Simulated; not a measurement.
Runs of the program on TiSi. It takes space group Amm2 (No. 38, orthorhombic). The conventional cell has a = 3.799 Å, b = 3.613 Å, c = 4.279 Å, α = 90.00°, β = 90.00°, γ = 90.00°. Ti (site symmetry mm2) is surrounded by 8 Si at 2.62 to 2.90 Å and 4 Ti at 2.80 Å. Around Si (site symmetry mm2) lie 8 Ti at 2.62 to 2.90 Å and 4 Si at 2.80 Å. The cell comes from a database or a generator and needn't be the stable form of this composition.

```tsv
task	level	U	hubbard projectors	double counting	points for each segment of the path	gap on the mesh (eV)	pressure (GPa)	largest force (eV/Å)
single point	PBEsol+U	Ti d U = 8 eV	ortho-atomic (the default)	fll (the default)	-	none	17.8	(a)
band structure	PBE	-	-	-	14	none	-0.1	0.04
single point	PBEsol+U	Ti d U = 3 eV	ortho-atomic (the default)	fll (the default)	-	none	0.0	0.05
single point	PBEsol+U	Ti d U = 4 eV	ortho-atomic (the default)	fll (the default)	-	none	2.3	0.06
band structure	revPBE	-	-	-	14	none	(b)	0.05
band structure	PBEsol	-	-	-	14	none	-4.5	0.04
single point	PBEsol+U	Ti d U = 6 eV	ortho-atomic (the default)	fll (the default)	-	none	(d)	0.09
band structure	LDA	-	-	-	14	none	-8.0	(c)
```

Alike in all rows: potentials or basis built-in PAW; no spin polarisation; cell as given; k mesh 7 × 10 × 10; cutoff (eV) 420; smearing fermi-dirac 0.05 eV.

**Question.** Estimate the missing entries.

**Answer.** (a) 0.12; (b) 2.0; (c) 0.03; (d) 8.1.

Caveats: the PAW data sets come from PBE, with cores solved anew for the run's functional, which leaves a small shift of forces and pressure (some runs); U without spin polarisation on a metal has little footing (some runs); the U is typed as a test and isn't derived for this compound (some runs).

A gap of «none» marks a metal or a gap under the smearing width.

Wall-clock times with 2 atoms in the input: PBEsol+U single point (4 runs), 4.5 to 6.6 s each; PBEsol band structure, 5.4 s; PBE band structure, 5.5 s; revPBE band structure, 6.3 s; LDA band structure, 6.7 s. They ran on 2 threads of Arm Neoverse V1. Launch command: `dft run input.yaml --threads 2 --pin off --max-ram 5632MiB --backend cpu --events-out ev --progress --plain --runs-dir out`. This isn't a like-for-like benchmark. The hosts were shared, and the program was a development build.
